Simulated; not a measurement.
CsMg3:

```xyz
4
Lattice="3.7526 0.0000 0.0000 0.0000 4.9008 0.0000 0.0000 0.0000 8.4345" Properties=species:S:1:pos:R:3 pbc="T T T"
Cs    1.8763    0.0000    1.1605
Mg    1.8763    2.4504    6.3178
Mg    0.0000    2.4504    3.7886
Mg    0.0000    0.0000    5.6021
```

The cell comes from a database or a generator and needn't be the stable form of this composition.

```yaml
Program: an electronic-structure code
Task: relaxation of cell and atoms
Functional: r2SCAN
Potentials_or_basis: built-in PAW
Cutoff: "500 eV (not typed: the program's choice for these potentials)"
k_mesh: 5 × 5 × 3
Occupations: fermi-dirac, width 0.05 eV
Spin: no spin polarisation
```

At the start: volume 38.78 Å³/atom.

Problem. How do energy, volume and symmetry change on relaxing?

Solution. It ends after 7 steps and the volume is 38.08 Å³/atom (-1.8 %); space group Pmm2 (No. 25, to 0.05 Å).

The path:
```tsv
step	energy change (eV)	largest force (eV/Å)	volume (Å³)
1	0.0000	0.1234	155.12
2	-0.0400	0.0705	154.20
3	-0.0498	0.0930	151.38
4	-0.0536	0.0139	152.68
5	-0.0538	0.0149	152.31
6	-0.0539	0.0049	152.31
7	-0.0536	0.0050	152.31
```

Final structure:
```
Cs Mg
1.0
     3.57294    0.00000    0.00000
     0.00000    5.00578    0.00000
     0.00000    0.00000    8.51591
Cs Mg
1 3
Cartesian
  1.7865 0.0000 1.1611
  1.7865 2.5029 6.3579
  0.0000 2.5029 3.8436
  0.0000 0.0000 5.6692
```

Caveat: the plane-wave basis is chosen anew once the cell has moved, so the energies of steps on either side of that aren't comparable; the PAW data sets come from PBE, with cores solved anew for the run's functional, which leaves a small shift of forces and pressure.

Cost: the r2SCAN cell relaxation behind this (4 atoms in its input) needed 59 s of wall time on 2 threads of Arm Neoverse V2, with a peak memory of 0.64 GiB. Command: `dft run input.yaml --threads 2 --pin off --max-ram 5632MiB --backend cpu --events-out ev --progress --plain --runs-dir out`. The host was shared with other jobs. The program was a development build.
